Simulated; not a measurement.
The system is EuFe2As2.

```
CELL_PARAMETERS angstrom
-1.95310 1.95310 6.06235
1.95310 -1.95310 6.06235
1.95310 1.95310 -6.06235
ATOMIC_POSITIONS crystal
Eu 0.00000 0.00000 0.00000
As 0.63750 0.63750 0.00000
As 0.36250 0.36250 0.00000
Fe 0.75000 0.25000 0.50000
Fe 0.25000 0.75000 0.50000
```

```yaml
Program: an electronic-structure code
Task: relaxation of cell and atoms
Functional: PBEsol
Dispersion: D3(BJ)
Potentials_or_basis: built-in PAW
Cutoff: "420 eV (not typed: the program's choice for these potentials)"
k_mesh: 10 × 10 × 10
Occupations: fermi-dirac, width 0.05 eV
Spin: collinear spin, ferromagnetic start
Starting_moments: "[7.0, 0.0, 0.0, 3.0, 3.0] μB"
```

At the start: volume 18.50 Å³/atom.

Task: How do energy, volume and symmetry change on relaxing?

Result: It ends after 9 steps and the volume is 15.33 Å³/atom (-17.1 %); space group I4/mmm (No. 139, to 0.05 Å); moment 6.76 μB per cell.

Step by step:
```csv
step,energy change (eV),largest force (eV/Å),volume (Å³)
1,0.0000,0.9547,92.50
2,-0.5930,0.8366,81.63
3,-0.7226,0.1719,77.76
4,-0.8348,0.5004,76.41
5,-0.8926,0.3891,75.57
6,-0.9076,0.1852,76.55
7,-0.9094,0.0218,76.79
8,-0.9096,0.0004,76.66
9,-0.9053,0.0004,76.66
```

Final structure:
```
Eu As Fe
1.0
    -1.94877    1.94877    5.04635
     1.94877   -1.94877    5.04635
     1.94877    1.94877   -5.04635
Eu As Fe
1 2 2
Direct
  0.00000 0.00000 0.00000
  0.63510 0.63510 0.00000
  0.36490 0.36490 0.00000
  0.75000 0.25000 0.50000
  0.25000 0.75000 0.50000
```

Caveat: the volume moved by over 15 %; the plane-wave basis is chosen anew once the cell has moved, so the energies of steps on either side of that aren't comparable; the volume moved by -17 % from the deposited cell, more than functionals usually miss; without U or exact exchange the f levels are misplaced, which can shift volumes; only a ferromagnetic start was run, and an antiferromagnetic order may lie lower in energy; the PAW data sets come from PBE, with cores solved anew for the run's functional, which leaves a small shift of forces and pressure.

Cost: the PBEsol+D3(BJ) cell relaxation behind this (5 atoms in its input) took 3.3 min on 2 threads of Intel Xeon Platinum 8488C (Sapphire Rapids), with a peak memory of 1.4 GiB. Command: `dft run input.yaml --threads 2 --pin off --max-ram 5632MiB --backend cpu --events-out ev --progress --plain --runs-dir out`. The host was shared, so the time is rough. The program was a development build.
